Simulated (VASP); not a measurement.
## ScIn in VASP: the effect of functional

Slab: ScIn, a slab with vacuum.

```
CELL_PARAMETERS angstrom
3.19494 0.00000 0.00000
0.00000 3.19494 0.00000
0.00000 0.00000 25.94934
ATOMIC_POSITIONS crystal
In 0.50000 0.50000 0.28902
In 0.50000 0.50000 0.45780
In 0.50000 0.50000 0.62659
Sc 0.00000 0.00000 0.37341
Sc 0.00000 0.00000 0.54220
Sc 0.00000 0.00000 0.71098
```

Alike in all runs:

| Quantity | Value |
| --- | --- |
| Program | VASP 6.6.1 |
| Task | work function |
| Cutoff | 520 eV |
| k mesh | 6 × 6 × 1 |
| Occupations | fermi-dirac, width 0.05 eV |
| Spin | no spin polarisation |

```tsv
functional	potentials or basis	largest force (eV/Å)	work function (eV)
LDA	VASP PAW LDA potentials, release 64 (In_d, Sc_sv)	?	?
PBE	VASP PAW PBE potentials, release 64 (In_d, Sc_sv)	0.31	3.75
PBEsol	VASP PAW PBE potentials, release 64 (In_d, Sc_sv)	0.44	3.79
RPBE	VASP PAW PBE potentials, release 64 (In_d, Sc_sv)	0.32	3.66
revPBE	VASP PAW PBE potentials, release 64 (In_d, Sc_sv)	0.32	3.66
PW91	VASP PAW PBE potentials, release 64 (In_d, Sc_sv)	0.31	3.77
```

Task: What does the run with functional LDA give?

Result: Largest force 0.60 eV/Å; work function 3.91 eV.

Caveats: the PAW data sets were made with another functional, which shifts forces and pressure a little (some runs).

Timing: 6 timed runs behind this took 4.4 to 7.7 min of wall time each (median 5.8 min), on one MPI rank of Intel Xeon Platinum 8175M (Skylake/Cascade Lake). Launch command: `mpirun -np 1 vasp_std > vasp.out`. The hosts were shared, so the times are rough.
